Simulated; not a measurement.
KGaCl4: Field gradients at the nuclei

The cell is a refined structure from the COD, ions relaxed with PBE at fixed cell.

```
K Ga Cl
1.0
     7.22300    0.00000    0.00000
     0.00000   10.43770    0.00000
    -6.68816    0.00000    9.30404
K Ga Cl
4 4 16
Cartesian
  -1.2024 7.3437 1.9302
  5.0813 2.1249 2.7218
  1.7372 3.0940 7.3738
  -4.5465 8.3128 6.5822
  2.0144 4.7703 2.9389
  1.8645 9.9891 1.7131
  -1.4796 5.6674 6.3651
  -1.3297 0.4486 7.5909
  -3.0286 0.8045 6.2338
  0.2194 6.0234 7.7223
  3.5634 9.6332 3.0703
  0.3155 4.4143 1.5818
  2.3506 3.0060 4.2171
  1.5283 8.2248 0.4350
  -1.8158 7.4317 5.0870
  -0.9935 2.2129 8.8691
  0.0020 10.2163 2.8785
  3.8769 4.9975 1.7736
  0.5328 0.2214 6.4256
  -3.3420 5.4402 7.5305
  -1.0183 3.8421 5.2368
  -1.7909 9.0609 8.7192
  1.5531 6.5956 4.0672
  2.3258 1.3768 0.5848
```

Sites (sets of like atoms) are named by element and the number of their first atom in this list.

Computed with an electronic-structure code: DFT, r2SCAN, plane waves and PAW, scalar-relativistic, 500 eV cutoff, Γ-centred 5×3×3 k-points, Fermi–Dirac smearing 0.02 eV.

V_zz is the principal component of the electric field gradient with the largest magnitude, η = (V_xx − V_yy)/V_zz and C_Q = eQV_zz/h. ν_Q = 3|C_Q|/[2I(2I − 1)].

K-39: I = 3/2, Q = 60.30 mb; 69Ga: I = 3/2, Q = 171.0 mb; 37Cl: I = 3/2, Q = -63.93 mb. Q values from Pyykkö, Mol. Phys. 116, 1328 (2018).

(1) What field gradients does the calculation give at each kind of site?

Answers

(1) 

```
site  atoms (order as listed)                              first shell  C_Q (MHz)     η  ν_Q (MHz)
   K               1, 2, 3, 4                      9 Cl at 3.18–3.86 Å      -1.03  0.65      0.516
  Ga               5, 6, 7, 8                      4 Cl at 2.19–2.21 Å      -4.67  0.87       2.34
 Cl9            9, 10, 11, 12       1 Ga at 2.20 Å; also 1 K at 3.32 Å      -26.7  0.01       13.4
Cl13           13, 14, 15, 16  1 Ga at 2.20 Å; also 2 K at 3.22–3.24 Å      -26.9  0.13       13.4
Cl17           17, 18, 19, 20  1 Ga at 2.21 Å; also 2 K at 3.18–3.26 Å      -26.6  0.12       13.3
Cl21           21, 22, 23, 24       1 Ga at 2.19 Å; also 1 K at 3.25 Å      -27.8  0.13       13.9
```

At Cl9, Cl13, Cl17 and Cl21 V_zz points along its bond to Ga (within 2°) in each case.

The largest force is 0.3 eV/Å, so the atoms aren't at the calculated equilibrium and relaxing them would move these values.

Timing: the run behind this (24 atoms in its input) took 39 s on 4 threads of Intel Xeon Platinum 8559C (Emerald Rapids). Launch command: `dft run input.yaml --threads 4 --pin off --max-ram 8192MiB --backend cpu --events-out ev --progress --plain --runs-dir out`. The host was shared with other jobs. The program was a development build.
